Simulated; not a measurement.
# GaAs: relaxation and set-up runs, part 1 of 2

The task: find the equilibrium structure of GaAs, then run the references that a scan would need.

Program: an electronic-structure code. Level of theory: DFT PBE, scalar-relativistic, plane waves, PAW. These are calculated values, not measurements.

**What was measured.**

From a printed reference work, textbook, for a bulk crystal of GaAs at 298 K: lattice constant a 5.65325 ± 0.00002 Å.

The runs below are set against these values where they give the same quantity.

## (1) The system as given

Symmetry: F-43m, No. 216, cubic system. The conventional cell has a = 5.654 Å, b = 5.654 Å, c = 5.654 Å, α = 90.00°, β = 90.00°, γ = 90.00°. Ga (site symmetry -43m) has 4 As at 2.45 Å as nearest neighbours. As (site symmetry -43m) is surrounded by 4 Ga at 2.45 Å.

As a file:

```xyz
2
Lattice="0.0000 2.8268 2.8268 2.8268 0.0000 2.8268 2.8268 2.8268 0.0000" Properties=species:S:1:pos:R:3 pbc="T T T"
Ga    0.0000    0.0000    0.0000
As    4.2403    4.2403    4.2403
```

The structure comes from the Crystallography Open Database.

## (2) Quick check of gap, pressure and forces

input.yaml reads:

```yaml
crystal:
  lattice:
    - [0.0, 2.82685, 2.82685]
    - [2.82685, 0.0, 2.82685]
    - [2.82685, 2.82685, 0.0]
  atoms:
    - { symbol: Ga, position: [0.0, 0.0, 0.0] }
    - { symbol: As, position: [0.75, 0.75, 0.75] }
basis:
  ecutwfc: 420
kpoints:
  mp_grid: { grid: [6, 6, 6] }
hamiltonian:
  xc: pbe
  pseudopotentials: { kind: paw, paw: { folder: soft_1 } }
scf:
  occupations: { method: gaussian, width: 0.1 }
output:
  forces: true
  stress: true
  eigenvalues: true
```

Launch:

```bash
$ dft run input.yaml --threads 2 --pin off --max-ram 6144MiB --backend cpu --events-out ev --progress --plain --runs-dir out
```

The log of the run (excerpt; [...] marks lines left out):

```text
Warning: RAYON_NUM_THREADS=2 ignored (pool sized by the plan → 2); use --threads N
[...]
Pseudopotentials: kind: paw
Pseudopotential: Ga, paw, valence charge 13, recommended cutoff 420 eV (normal), <dir>
Pseudopotential: As, paw, valence charge 15, recommended cutoff 420 eV (normal), <dir>
Functional definition: PBE
[...]
Crystal: 2 atoms, lattice volume = 45.179 Å³
Basis set: ecut = 420 eV, 893 PW (Γ), exchange–correlation on 54×54×54 points (8 copies of the dense FFT grid, shifted against one another)
Bands: 18, of which v1, the nominal top of the filled ones, is band 14 counted from 1 (13 counted from 0)
Symmetry: 24 space group operations
Space group: F-43m (ITA 216), of the structure as read, at distance tolerance 3.6e-5 Å
k-points: 16 of 216 (time reversal used)
[...]
SCF iter   1: F=—  HF=-8639.912338 eV  |F-HF|=—  |Δ(HF+E_count)|=         —  Δρ=4.43e-2  dr2=4.95e-1  ethr=3.10e-3  ⟨swp⟩=5.2  Hψ=1393  notcnv=0
[...]
SCF iter   7: F=-8639.826303 eV  HF=-8639.826303 eV  |F-HF|=2.18e-8  |Δ(HF+E_count)|=   1.28e-7  Δρ=1.05e-5  dr2=3.70e-8  ethr=3.57e-10  ⟨swp⟩=6.4  Hψ=1462  notcnv=0
[...]
SCF converged after 7 iterations
Free energy (F): -8639.826303 eV
[...]
E sigma→0 (E₀):  -8639.826303 eV
Entropy (-TS):   -0.000001 eV (-0.001 meV/atom)
Fermi energy:    8.201060 eV
[...]
--- Forces (eV/Å), atoms counted from 1 ---
  atom   1  Ga     0.00000000    -0.00000000     0.00000000
  atom   2  As     0.00000000    -0.00000000    -0.00000000
[...]
--- Stress (GPa, compression-positive) ---
        3.280211       0.000000      -0.000000
        0.000000       3.280211       0.000000
       -0.000000       0.000000       3.280211
  P = ⅓ Tr σ = 3.2802 GPa (32.802 kbar)
--- Band table (eV; the first three rows and the last of 16) ---
  k-point 0: bands = ["-27.2005", "-27.2005", "-27.2005", "-27.1911", "-27.1911", "-6.8596", "-6.8596", "-6.8596", "-6.7812", "-6.7812", "-4.7939", "7.9331", "7.9331", "7.9331", "8.4491", "11.6676", "11.6676", "11.6676"]
[...]
```

Wall time 0.54 s (2 threads of Intel Xeon 6975P-C (Granite Rapids), shared host); peak memory 0.35 GiB.

The probe gives pressure 3.3 GPa, largest force 0.00 eV/Å, gap on this mesh 0.52 eV. The gap decides the next run's mesh: 12×12×12 points and a smearing of 0.02 eV.

## (3) Full relaxation

input.yaml: that of step 2 with these lines changed.

```diff
@@ -11,3 +11,3 @@
 kpoints:
-  mp_grid: { grid: [6, 6, 6] }
+  mp_grid: { grid: [12, 12, 12] }
 hamiltonian:
@@ -16,3 +16,3 @@
 scf:
-  occupations: { method: gaussian, width: 0.1 }
+  occupations: { method: gaussian, width: 0.02 }
 output:
@@ -21 +21,6 @@
   eigenvalues: true
+relax:
+  adjacent_minimum: "off"
+  f_tol: 0.005
+  max_steps: 80
+  cell: { stress_tol: 0.05 }
```

Launch:

```bash
$ dft run input.yaml --threads 2 --pin off --max-ram 6144MiB --backend cpu --events-out ev --progress --plain --runs-dir out
```

The log of the run:

```text
Warning: RAYON_NUM_THREADS=2 ignored (pool sized by the plan → 2); use --threads N
Engine: dft, x86_64-unknown-linux-gnu
Pseudopotentials: kind: paw
Pseudopotential: Ga, paw, valence charge 13, recommended cutoff 420 eV (normal), <dir>
Pseudopotential: As, paw, valence charge 15, recommended cutoff 420 eV (normal), <dir>
Functional definition: PBE
  parameter kappa = 0.804
  parameter beta = 0.06672455060314922
  exchange = pbe_x(kappa = kappa, mu = beta*pi^2/3)
  correlation = pbe_c(beta = beta)
Crystal: 2 atoms, lattice volume = 45.179 Å³
Basis set: ecut = 420 eV, 893 PW (Γ), exchange–correlation on 54×54×54 points (8 copies of the dense FFT grid, shifted against one another)
Bands: 18, of which v1, the nominal top of the filled ones, is band 14 counted from 1 (13 counted from 0)
Symmetry: 24 space group operations
Space group: F-43m (ITA 216), of the structure as read, at distance tolerance 3.6e-5 Å
k-points: 72 of 1728 (time reversal used)
Non-local potential: Ga, projectors of the file, l = 0: 2, l = 1: 2, l = 2: 3, l = 3: 1
Non-local potential: As, projectors of the file, l = 0: 2, l = 1: 2, l = 2: 3, l = 3: 1
PAW form: soft (Blöchl's): semilocal exchange-correlation on the pseudo side does not see the compensation charge
PAW one-centre angular grid: Ga, 590 points (default); XC on 64 Gauss nodes
PAW one-centre angular grid: As, 590 points (default); XC on 64 Gauss nodes
Initial density: superposition of atomic densities (chi_scale 0.1, normalization cell, long waves kept (reshape's long-wave potential 0.00 eV rms))
Initial wavefunctions: pseudopotential atomic-orbital guess
Functional: x = pbe(κ = 0.804, μ = 0.2195149727645171), c = pbe(β = 0.06672455060314922)
SCF iter   1: F=—  HF=-8639.935733 eV  |F-HF|=—  |Δ(HF+E_count)|=         —  Δρ=4.37e-2  dr2=4.80e-1  ethr=3.10e-3  ⟨swp⟩=6.0  Hψ=6211  notcnv=0
preconditioner: auto → none  [insulator: Δε(μ)=0.521 eV  Ē_g=15.729 eV  σ=0.020 eV  W_gap=1.00  n_scr=14 (ndim 8)  ℏωp=23.4 eV  f_vac=0.001  D(μ)=0.00/eV (n_scr^D=0)  ε∞_Penn≈3.2]
SCF iter   2: F=—  HF=-8639.864175 eV  |F-HF|=—  |Δ(HF+E_count)|=   7.16e-2  Δρ=1.87e-2  dr2=8.86e-2  ethr=1.72e-3  ⟨swp⟩=2.0  Hψ=2160  notcnv=0
SCF iter   3: F=—  HF=-8639.858654 eV  |F-HF|=—  |Δ(HF+E_count)|=   5.52e-3  Δρ=6.01e-3  dr2=9.40e-3  ethr=3.16e-4  ⟨swp⟩=2.1  Hψ=2252  notcnv=0
SCF iter   4: F=—  HF=-8639.850854 eV  |F-HF|=—  |Δ(HF+E_count)|=   7.80e-3  Δρ=9.09e-4  dr2=1.30e-4  ethr=3.36e-5  ⟨swp⟩=2.7  Hψ=2307  notcnv=0
SCF iter   5: F=—  HF=-8639.850943 eV  |F-HF|=—  |Δ(HF+E_count)|=   8.90e-5  Δρ=2.39e-4  dr2=1.88e-5  ethr=4.63e-7  ⟨swp⟩=2.0  Hψ=2304  notcnv=0
SCF iter   6: F=—  HF=-8639.850943 eV  |F-HF|=—  |Δ(HF+E_count)|=   2.81e-7  Δρ=6.93e-5  dr2=1.19e-6  ethr=6.73e-8  ⟨swp⟩=2.0  Hψ=2304  notcnv=0
SCF iter   7: F=-8639.850943 eV  HF=-8639.850943 eV  |F-HF|=2.22e-8  |Δ(HF+E_count)|=   1.64e-7  Δρ=1.07e-5  dr2=3.55e-8  ethr=3.57e-10  ⟨swp⟩=6.3  Hψ=6713  notcnv=0
SCF 1 converged in 7 iterations: F = -8639.850943 eV  dr2 = 3.55e-8
relax step   1: F+E_penalty+E_count = -8639.85094345 eV  Δ(F+E_penalty+E_count) = +0.000e0 eV  max|allowed force component| = 2.331e-18 eV/Å  Δτ_max = 0.0000 Å  P = +3.313 GPa  Ω = 45.179 Å³  (7 SCF iters, dr2 threshold 1.00e-7 eV, accepted)
Crystal: 2 atoms, lattice volume = 46.959 Å³
Basis set: ecut = 420 eV, 941 PW (Γ), exchange–correlation on 54×54×54 points (8 copies of the dense FFT grid, shifted against one another)
Initial density: handed on by an earlier stage of this run
Initial wavefunctions: those handed on with the density
iter 1 solved again at ethr=4.81e-6 eV; its pass at ethr=3.10e-3 eV (dr2=1.35e-3 eV) is discarded
SCF iter   1: F=—  HF=-8639.871805 eV  |F-HF|=—  |Δ(HF+E_count)|=         —  Δρ=1.65e-3  dr2=1.33e-3  ethr=4.81e-6  ⟨swp⟩=2.0  Hψ=8826  notcnv=0
preconditioner: auto → none  [insulator: Δε(μ)=0.236 eV  Ē_g=15.274 eV  σ=0.020 eV  W_gap=1.00  n_scr=14 (ndim 8)  ℏωp=23.0 eV  f_vac=0.101  D(μ)=0.00/eV (n_scr^D=0)  ε∞_Penn≈3.3]
SCF iter   2: F=—  HF=-8639.871808 eV  |F-HF|=—  |Δ(HF+E_count)|=   3.33e-6  Δρ=7.07e-4  dr2=2.27e-4  ethr=4.73e-6  ⟨swp⟩=2.0  Hψ=1944  notcnv=0
SCF iter   3: F=—  HF=-8639.871881 eV  |F-HF|=—  |Δ(HF+E_count)|=   7.23e-5  Δρ=2.23e-4  dr2=1.43e-5  ethr=8.12e-7  ⟨swp⟩=2.3  Hψ=2287  notcnv=0
SCF iter   4: F=—  HF=-8639.871868 eV  |F-HF|=—  |Δ(HF+E_count)|=   1.26e-5  Δρ=5.43e-5  dr2=9.56e-7  ethr=5.10e-8  ⟨swp⟩=2.0  Hψ=2304  notcnv=0
SCF iter   5: F=-8639.871869 eV  HF=-8639.871869 eV  |F-HF|=1.47e-7  |Δ(HF+E_count)|=   1.09e-6  Δρ=1.85e-5  dr2=1.89e-7  ethr=7.14e-10  ⟨swp⟩=6.9  Hψ=6764  notcnv=0
SCF 2 converged in 5 iterations: F = -8639.871869 eV  dr2 = 1.89e-7
relax step   2: F+E_penalty+E_count = -8639.87186905 eV  Δ(F+E_penalty+E_count) = -2.093e-2 eV  max|allowed force component| = 4.301e-18 eV/Å  Δτ_max = 0.0000 Å  P = +0.617 GPa  Ω = 46.959 Å³  energy of the carried Pulay correction = -3.656e-4 eV  (5 SCF iters, dr2 threshold 2.00e-7 eV, accepted)
Crystal: 2 atoms, lattice volume = 47.386 Å³
iter 1 solved again at ethr=2.53e-7 eV; its pass at ethr=3.10e-3 eV (dr2=7.08e-5 eV) is discarded
SCF iter   1: F=—  HF=-8639.872669 eV  |F-HF|=—  |Δ(HF+E_count)|=         —  Δρ=3.91e-4  dr2=7.26e-5  ethr=2.53e-7  ⟨swp⟩=3.3  Hψ=8569  notcnv=0
preconditioner: auto → none  [insulator: Δε(μ)=0.168 eV  Ē_g=15.247 eV  σ=0.020 eV  W_gap=1.00  n_scr=14 (ndim 8)  ℏωp=22.9 eV  f_vac=0.097  D(μ)=0.00/eV (n_scr^D=0)  ε∞_Penn≈3.3]
SCF iter   2: F=—  HF=-8639.872667 eV  |F-HF|=—  |Δ(HF+E_count)|=   1.79e-6  Δρ=1.64e-4  dr2=1.25e-5  ethr=2.53e-7  ⟨swp⟩=2.0  Hψ=1944  notcnv=0
SCF iter   3: F=—  HF=-8639.872672 eV  |F-HF|=—  |Δ(HF+E_count)|=   4.78e-6  Δρ=6.26e-5  dr2=1.20e-6  ethr=4.45e-8  ⟨swp⟩=2.0  Hψ=1945  notcnv=0
SCF iter   4: F=-8639.872671 eV  HF=-8639.872671 eV  |F-HF|=5.31e-8  |Δ(HF+E_count)|=   7.41e-7  Δρ=1.34e-5  dr2=5.98e-8  ethr=7.14e-10  ⟨swp⟩=7.0  Hψ=7100  notcnv=0
SCF 3 converged in 4 iterations: F = -8639.872671 eV  dr2 = 5.98e-8
relax step   3: F+E_penalty+E_count = -8639.87267127 eV  Δ(F+E_penalty+E_count) = -8.022e-4 eV  max|allowed force component| = 4.337e-18 eV/Å  Δτ_max = 0.0000 Å  P = +0.052 GPa  Ω = 47.386 Å³  energy of the carried Pulay correction = -4.512e-4 eV  (4 SCF iters, dr2 threshold 2.00e-7 eV, accepted)
Crystal: 2 atoms, lattice volume = 47.426 Å³
iter 1 solved again at ethr=2.72e-9 eV; its pass at ethr=3.10e-3 eV (dr2=7.60e-7 eV) is discarded
SCF iter   1: F=—  HF=-8639.872673 eV  |F-HF|=—  |Δ(HF+E_count)|=         —  Δρ=3.93e-5  dr2=7.40e-7  ethr=2.72e-9  ⟨swp⟩=2.8  Hψ=8100  notcnv=0
preconditioner: auto → none  [insulator: Δε(μ)=0.161 eV  Ē_g=15.247 eV  σ=0.020 eV  W_gap=1.00  n_scr=14 (ndim 8)  ℏωp=22.9 eV  f_vac=0.093  D(μ)=0.00/eV (n_scr^D=0)  ε∞_Penn≈3.3]
SCF iter   2: F=—  HF=-8639.872670 eV  |F-HF|=—  |Δ(HF+E_count)|=   3.07e-6  Δρ=1.92e-5  dr2=1.59e-7  ethr=2.64e-9  ⟨swp⟩=2.4  Hψ=1964  notcnv=0
SCF iter   3: F=—  HF=-8639.872670 eV  |F-HF|=—  |Δ(HF+E_count)|=   1.31e-7  Δρ=3.99e-6  dr2=1.16e-8  ethr=5.69e-10  ⟨swp⟩=2.6  Hψ=2283  notcnv=0
SCF iter   4: F=-8639.872670 eV  HF=-8639.872670 eV  |F-HF|=5.66e-10  |Δ(HF+E_count)|=   1.76e-9  Δρ=1.20e-6  dr2=4.33e-10  ethr=2.44e-11  ⟨swp⟩=4.8  Hψ=4839  notcnv=0
SCF 4 converged in 4 iterations: F = -8639.872670 eV  dr2 = 4.33e-10
relax step   4: F+E_penalty+E_count = -8639.87267006 eV  Δ(F+E_penalty+E_count) = +1.208e-6 eV  max|allowed force component| = 9.396e-18 eV/Å  Δτ_max = 0.0000 Å  P = +0.001 GPa  Ω = 47.426 Å³  energy of the carried Pulay correction = -4.592e-4 eV  (4 SCF iters, dr2 threshold 6.82e-9 eV, accepted)
Basis set: ecut = 420 eV, 941 PW (Γ), exchange–correlation on 60×60×60 points (8 copies of the dense FFT grid, shifted against one another)
Initial wavefunctions: pseudopotential atomic-orbital guess (no wavefunctions were taken with the density)
iter 1 solved again at ethr=3.91e-7 eV; its pass at ethr=3.10e-3 eV (dr2=1.10e-4 eV) is discarded
SCF iter   1: F=—  HF=-8639.871148 eV  |F-HF|=—  |Δ(HF+E_count)|=         —  Δρ=3.97e-4  dr2=2.34e-6  ethr=3.91e-7  ⟨swp⟩=3.0  Hψ=9292  notcnv=0
preconditioner: auto → none  [insulator: Δε(μ)=0.162 eV  Ē_g=15.249 eV  σ=0.020 eV  W_gap=1.00  n_scr=14 (ndim 8)  ℏωp=22.9 eV  f_vac=0.093  D(μ)=0.00/eV (n_scr^D=0)  ε∞_Penn≈3.3]
SCF iter   2: F=—  HF=-8639.872645 eV  |F-HF|=—  |Δ(HF+E_count)|=   1.50e-3  Δρ=2.02e-4  dr2=8.57e-7  ethr=8.37e-9  ⟨swp⟩=2.0  Hψ=1950  notcnv=0
SCF iter   3: F=—  HF=-8639.873107 eV  |F-HF|=—  |Δ(HF+E_count)|=   4.61e-4  Δρ=4.38e-5  dr2=1.35e-7  ethr=3.06e-9  ⟨swp⟩=2.0  Hψ=1944  notcnv=0
SCF iter   4: F=—  HF=-8639.873128 eV  |F-HF|=—  |Δ(HF+E_count)|=   2.14e-5  Δρ=8.57e-6  dr2=7.49e-9  ethr=4.84e-10  ⟨swp⟩=2.0  Hψ=1944  notcnv=0
SCF iter   5: F=—  HF=-8639.873129 eV  |F-HF|=—  |Δ(HF+E_count)|=   6.13e-7  Δρ=9.84e-7  dr2=2.31e-10  ethr=2.68e-11  ⟨swp⟩=2.0  Hψ=1944  notcnv=0
SCF iter   6: F=-8639.873129 eV  HF=-8639.873129 eV  |F-HF|=6.18e-11  |Δ(HF+E_count)|=   6.18e-9  Δρ=1.97e-7  dr2=1.50e-11  ethr=1.00e-12  ⟨swp⟩=4.0  Hψ=6113  notcnv=0
SCF 5 converged in 6 iterations: F = -8639.873129 eV  dr2 = 1.50e-11
relax step   5: F+E_penalty+E_count = -8639.87312884 eV  Δ(F+E_penalty+E_count) = -4.588e-4 eV  max|allowed force component| = 9.306e-18 eV/Å  Δτ_max = 0.0000 Å  P = +0.001 GPa  Ω = 47.426 Å³  stress off target by 8.44e-4 GPa  SCF on the basis re-selected at this cell (its energy is not comparable with the rows above)  (6 SCF iters)
basis re-selected at this cell: Δ(F+E_penalty+E_count) = -4.588e-4 eV, ΔP = -0.000 GPa vs the last step (what re-selecting the basis moved, of the pressure what is left beyond the Pulay correction that the steps carried, after the strain that the cell walked since its last selection, with what the two solves' SCF thresholds leave and, on support functions, any second-order correction that the steps lacked; it is no measure of the basis error at this ecutwfc). The dense FFT grid was sized anew with the basis: this SCF ran on 30×30×30 points, the steps before it on 27×27×27, so part of this shift can come from that change (see relax.cell in the input reference). This SCF's stress stands 8.44e-4 GPa from its target on what of the cell is left free (relax.cell.stress_tol is 5.00e-2 GPa) and its largest allowed force component is 9.31e-18 eV/Å (relax.f_tol is 5.00e-3 eV/Å): within both
SCF converged after 6 iterations
Free energy (F): -8639.873129 eV
Harris-Foulkes:  -8639.873129 eV  (|F-HF|=6.18e-11)
Internal energy: -8639.873129 eV  (E = F + TS)
E sigma→0 (E₀):  -8639.873129 eV
Fermi energy:    7.374947 eV
--- Per-component energies (eV) ---
  E_band       = -334.453539
  E_kinetic    = 208.616798
  E_local      = -3728.552016  (includes V_loc(G=0)·N_el)
  E_nonlocal   = -486.473316
  E_hartree    = 2159.992185
  E_xc         = -133.350006
  E_vxc        = -129.210229  (∫ρ·V_xc dr)
  E_paw        = -4004.680578  (= ΣΔE_a)
  E_vpaw       = -518.818861  (= ΣTr[D̂ρ^β])
  E_aug_tail   = -0.000233  (compensation charges beyond the density's cutoff)
  E_ewald      = -2655.425962
  E_smearing   = -0.000000  (= −TS)
  E_closure    = 0.000000  (closes the sum)
  Σ components = -8639.873129   (vs F -8639.873129, Δ=0.00e0)
--- Forces (eV/Å), atoms counted from 1 ---
  atom   1  Ga    -0.00000000    -0.00000000    -0.00000000
  atom   2  As     0.00000000     0.00000000     0.00000000
  max |Σ_I F_I| component: 1.61e-17 eV/Å
--- Stress (GPa, compression-positive) ---
        0.000844      -0.000000       0.000000
       -0.000000       0.000844       0.000000
        0.000000       0.000000       0.000844
  P = ⅓ Tr σ = 0.0008 GPa (0.008 kbar)
--- Band table (eV; the first three rows and the last of 72) ---
  k-point 0: bands = ["-27.8013", "-27.8013", "-27.8013", "-27.7936", "-27.7936", "-7.4080", "-7.4080", "-7.4080", "-7.3406", "-7.3406", "-5.0960", "7.2929", "7.2929", "7.2929", "7.4543", "11.0194", "11.0194", "11.0194"]
  k-point 1: bands = ["-27.8013", "-27.8013", "-27.8013", "-27.7936", "-27.7936", "-7.4130", "-7.4066", "-7.4066", "-7.3407", "-7.3407", "-5.0199", "6.0126", "7.1884", "7.1884", "8.4032", "11.1447", "11.1773", "11.1773"]
  k-point 2: bands = ["-27.8013", "-27.8012", "-27.8012", "-27.7935", "-27.7935", "-7.4262", "-7.4029", "-7.4029", "-7.3407", "-7.3407", "-4.7982", "4.5938", "6.9405", "6.9405", "8.7317", "11.5350", "11.5350", "11.8328"]
  k-point 71: bands = ["-27.8012", "-27.8008", "-27.7999", "-27.7937", "-27.7931", "-7.4917", "-7.3814", "-7.3702", "-7.3494", "-7.3373", "-2.7578", "0.8730", "3.9856", "4.1772", "11.6894", "11.9908", "12.5541", "13.3222"]
--- Relaxed structure (4 steps of the walk, 4 accepted, 1 SCFs on fresh bases) ---
  F+E_penalty+E_count = -8639.87312884 eV   max|allowed force component| = 9.306e-18 eV/Å   (the final SCF, on the basis selected at the relaxed cell)
  cell:  # Å, volume = 47.4256 Å³
    - [5.095372032895586e-34, 2.87294722244432, 2.87294722244432]
    - [2.87294722244432, 4.4584505287836415e-33, 2.87294722244432]
    - [2.87294722244432, 2.87294722244432, 8.229025833126377e-33]
  atoms:
    - { symbol: Ga, position: [3.963598594505484e-34, -5.7803958016557135e-34, -4.417797896293041e-34] }
    - { symbol: As, position: [0.75, 0.75, 0.75] }
```

It took 15 s on 2 threads of Intel Xeon 6975P-C (Granite Rapids), shared host; peak memory 0.45 GiB.

Step by step:

| step | E - E(step 1) (eV/cell) | largest force component (eV/Å) | pressure (GPa) | volume (Å³) |
| --- | --- | --- | --- | --- |
| 1 | 0.0000 | 0.0000 | 3.31 | 45.18 |
| 2 | -0.0209 | 0.0000 | 0.62 | 46.96 |
| 3 | -0.0217 | 0.0000 | 0.05 | 47.39 |
| 4 | -0.0217 | 0.0000 | 0.00 | 47.43 |
| 5 | -0.0222 | 0.0000 | 0.00 | 47.43 |

Step 1 is the start. Step 5 repeats the geometry before it on a plane-wave basis chosen anew for that cell, so its energy need not be comparable with the rows above.

Lengths and angles in the start's conventional setting:

|  | before | after | change |
| --- | --- | --- | --- |
| a (Å) | 5.654 | 5.746 | +1.6 % |
| b (Å) | 5.654 | 5.746 | +1.6 % |
| c (Å) | 5.654 | 5.746 | +1.6 % |
| volume (Å³/atom) | 22.59 | 23.71 | +5.0 % |
| shortest distance (Å) | 2.448 | 2.488 | +1.6 % |
| space group (0.01 Å) | F-43m | F-43m | same |

The run keeps the 24 symmetry operations of the start, so it could not have lowered the symmetry.

## (4) Clean slab, lower half held

A dipole layer in the vacuum cancels the field that periodic copies would set up if the slab's two faces differ.

input.yaml reads:

```yaml
crystal:
  lattice:
    - [4.062960926, 0.0, 0.0]
    - [-2.031480463, 3.5186273765, 0.0]
    - [0.0, 0.0, 18.1467421306]
  atoms:
    - { symbol: As, position: [0.0, 0.0, 0.385744171] }
    - { symbol: Ga, position: [0.3333333333, 0.6666666667, 0.4314465026] }
    - { symbol: As, position: [0.3333333333, 0.6666666667, 0.5685534974] }
    - { symbol: Ga, position: [0.6666666667, 0.3333333333, 0.614255829] }
basis:
  ecutwfc: 420
kpoints:
  mp_grid: { grid: [9, 9, 1] }
hamiltonian:
  xc: pbe
  pseudopotentials: { kind: paw, paw: { folder: soft_1 } }
scf:
  occupations: { method: gaussian, width: 0.05 }
output:
  forces: true
  eigenvalues: true
relax:
  adjacent_minimum: "off"
  f_tol: 0.03
  max_steps: 50
  constraints: [{ sites: [0, 1] }]
efield:
  axis: 3
  dipole_correction: true
  ramp_width: 0.04
```

Launch:

```bash
$ dft run input.yaml --threads 2 --pin off --max-ram 6144MiB --backend cpu --events-out ev --progress --plain --runs-dir out
```

The log of the run (excerpt; [...] marks lines left out):

```text
[...]
relax step   5: F+E_penalty+E_count = -17278.33012729 eV  Δ(F+E_penalty+E_count) = -1.057e-7 eV  max|allowed force component| = 2.227e-2 eV/Å  Δτ_max = 0.0000 Å  (3 SCF iters, accepted)
SCF converged after 3 iterations
Free energy (F): -17278.330127 eV
[...]
E sigma→0 (E₀):  -17278.329779 eV
Entropy (-TS):   -0.000697 eV (-0.174 meV/atom)
Fermi energy:    0.047452 eV
Dipole field:    D = 0.114673 V/Å  (p = 0.164405 e·Å, saw-weighted, corrected)
Work function:   Φ+ = 3.2817 eV   Φ− = 5.3626 eV
Levels:          The Fermi level and band energies are counted from a zero that moves with the ramp; work functions are not
[...]
--- Forces (eV/Å), atoms counted from 1 ---
  atom   1  As     0.00000000     0.00000000     0.50886893
  atom   2  Ga    -0.00000000     0.00000000    -0.49905444
  atom   3  As    -0.00000000     0.00000000    -0.02226790
  atom   4  Ga    -0.00000000     0.00000000     0.01243452
[...]
--- Band table (eV; the first three rows and the last of 12) ---
[...]
--- Relaxed structure (5 steps of the walk, 5 accepted, 0 SCFs on fresh bases) ---
  F+E_penalty+E_count = -17278.33012729 eV   max|allowed force component| = 2.227e-2 eV/Å
  atoms:
    - { symbol: As, position: [-1.850371707600888e-17, -3.238150488543892e-17, 0.385744171] }
    - { symbol: Ga, position: [0.33333333333333326, 0.6666666666666665, 0.4314465026] }
    - { symbol: As, position: [0.33333333333333326, 0.6666666666666665, 0.581786107860673] }
    - { symbol: Ga, position: [0.6666666666666667, 0.33333333333333326, 0.6156225314821417] }
```

Run time: 18 s. Hardware: 2 threads of Intel Xeon 6975P-C (Granite Rapids), shared host; peak memory 0.56 GiB.

Over 5 steps the energy fell by 0.111 eV, and no atom moved more than 0.24 Å.

Atoms 1, 2 (counted from 1; the input counts from 0) are held at their places.

From the log: work function 3.28 eV (top face), 5.36 eV (bottom face); dipole along +c 0.164 e·Å per cell.

(Continued in part 2 of 2.)
